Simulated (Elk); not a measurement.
## HgS in Elk: the effect of functional

HgS:

```
Hg S
1.0
     4.14500    0.00000    0.00000
    -2.07250    3.58968    0.00000
     0.00000    0.00000    9.49600
Hg S
3 3
Direct
  0.28020 0.28020 0.00000
  0.00000 0.71980 0.33333
  0.71980 0.00000 0.66667
  0.51110 0.51110 0.50000
  0.00000 0.48890 0.83333
  0.48890 0.00000 0.16667
```

Measurements of this composition are mostly on another form, of space group No. 152.

Alike in all runs:

* Program: Elk 11.2.3 (patched build)
* Task: band structure
* Potentials or basis: APW+lo
* rgkmax: 8
* k mesh: 8 × 8 × 3
* Occupations: fermi-dirac, width 0.05 eV
* Spin: no spin polarisation

```csv
functional,gap on the mesh (eV)
PBEsol,1.34
LDA,1.28
TB-mBJ,?
```

Task: What does the run with functional TB-mBJ give?

Result: gap on the mesh 2.12 eV.

Caveats: spin-orbit coupling is left out, which moves the levels of the heavy elements; some core charge leaks from the spheres; this is a model potential without an energy functional, so only levels have meaning (some runs).

Wall-clock times with 6 atoms in the input: LDA band structure, 3.3 min; PBEsol band structure, 3.5 min; TB-mBJ band structure, 14 min. They ran on 8 threads of Arm Neoverse V1. Launch command: `OMP_NUM_THREADS=8 elk`. This isn't a like-for-like benchmark. The hosts were shared, so the times are rough.
